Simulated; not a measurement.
CeTe2:

```xyz
6
Lattice="4.5200 0.0000 0.0000 0.0000 4.5200 0.0000 0.0000 0.0000 9.1200" Properties=species:S:1:pos:R:3 pbc="T T T"
Ce    0.0000    2.2600    6.7488
Ce    2.2600    0.0000    2.3712
Te    0.0000    2.2600    3.4200
Te    2.2600    0.0000    5.7000
Te    2.2600    2.2600    0.0000
Te    0.0000    0.0000    0.0000
```

Alike in all runs: program unnamed; functional PBE; potentials or basis built-in PAW; cutoff 420 eV (not typed: the program's choice for these potentials); k mesh 6 × 6 × 3; occupations fermi-dirac, width 0.05 eV.

The same cell was started in several ways:

```tsv
start	free energy over the lowest (meV/atom)	net moment (μB)	site or absolute moments (μB)	gap
collinear spin, ferrimagnetic start of up to 1 μB	0.0	0.00	Ce +0.89, -0.89; Te +0.02, -0.02, -0.00	none (metal or under the smearing width)
no spin polarisation	26.6	-	-	none (metal or under the smearing width)
collinear spin, ferromagnetic start of up to 1 μB	0.5	1.69	Ce +0.87; Te -0.04, -0.02	none (metal or under the smearing width)
collinear spin, antiferromagnetic start of up to 1 μB	0.0	0.00	Ce +0.89, -0.89; Te +0.02, -0.02, -0.00	none (metal or under the smearing width)
collinear spin, random start of up to 1.18 μB	0.0	0.00	Ce -0.89, +0.89; Te -0.02, +0.02, +0.00	none (metal or under the smearing width)
```

Allowing spin polarisation gains 27 meV/atom. A still lower state may exist.

Caveats: without U or exact exchange the f levels are misplaced, which can close gaps and shift moments and volumes; the magnetic or orbital state may not be the lowest (some runs); spin-orbit coupling is left out, which moves the levels of the heavy elements (some runs).

Timing: 5 timed runs behind this (PBE single point; inputs of 6 atoms) needed 7.7 s to 7.4 min of wall time each (median 5.1 min), on 2 threads of Arm Neoverse V1. Launch command: `dft run input.yaml --threads 2 --pin off --max-ram 5632MiB --backend cpu --events-out ev --progress --plain --runs-dir out`. The hosts were shared with other jobs. The program was a development build.
